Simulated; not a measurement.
# How far is PAW off for AgPt3?

```
CELL_PARAMETERS angstrom
3.90000 0.00000 0.00000
0.00000 3.90000 0.00000
0.00000 0.00000 3.90000
ATOMIC_POSITIONS crystal
Ag 0.00000 0.00000 0.00000
Pt 0.00000 0.50000 0.50000
Pt 0.50000 0.00000 0.50000
Pt 0.50000 0.50000 0.00000
```

Atom numbers follow the list: Ag1, Pt2, Pt3, Pt4.

The conventional cell has a = 3.900 Å, b = 3.900 Å, c = 3.900 Å, α = 90.00°, β = 90.00°, γ = 90.00°. Ag (atom 1) has 12 Pt at 2.76 Å as nearest neighbours. Pt (atom 2) is surrounded by 4 Ag at 2.76 Å and 8 Pt at 2.76 Å.

The cell comes from COD entry 1509516, which wasn't checked; take it as a given geometry. It is an old determination, and later ones may differ.

Spin polarisation is left out, and whether a magnetic state lies lower isn't shown here.

Spin–orbit coupling is left out, though it moves levels of the heavy atoms by tenths of an eV or more.

Methods: DFT, PBE, PAW with the program's default frozen-core files, scalar-relativistic; DFT, PBE, all-electron PAW with datasets made for the crystal, scalar-relativistic; DFT, PBE, all-electron LAPW, scalar-relativistic.

For PAW: a Γ-centred 9×9×9 k mesh, Fermi–Dirac smearing of 0.08 eV, cutoff 420 eV, no spin polarisation. The crystal-made all-electron datasets (AE datasets) take a cutoff of 260 eV at this cell. LAPW targets a basis error of 1 meV/atom. The runs share mesh, smearing and spin set-up. Plane-wave (PAW) pressures include the program's estimate of the Pulay term.

Stress and pressure are positive in compression.

Spin–orbit coupling is left out, which moves gradients at and beside heavy atoms by some per cent and at worst by a factor of two.

In a metal, gradients converge slowly with the k mesh: the values move by tens of per cent from one mesh to another, at times in sign, so only the comparison on one mesh counts.

Levels count from the Fermi level.

```csv
quantity,PAW,AE datasets,LAPW
pressure (GPa),18.82,18.78,18.78
highest filled level at X (eV),-0.602,-0.601,-0.601
lowest empty level at X (eV),0.782,0.783,0.783
highest filled level at M (eV),-1.377,-1.379,-1.379
lowest empty level at M (eV),0.492,0.491,0.491
field gradient Vzz at Pt2 (10²¹ V/m²),?,?,–
```

Task: Fill in "PAW" for the row "field gradient Vzz at Pt2 (10²¹ V/m²)".

Result: 0.93.

Task: Fill in "AE datasets" for the row "field gradient Vzz at Pt2 (10²¹ V/m²)".

Result: 0.83.

Cost: 3 timed runs behind this (inputs of 4 atoms) took 22 s to 2.1 min of wall time each, on one thread (processor not recorded). The program was a development build.
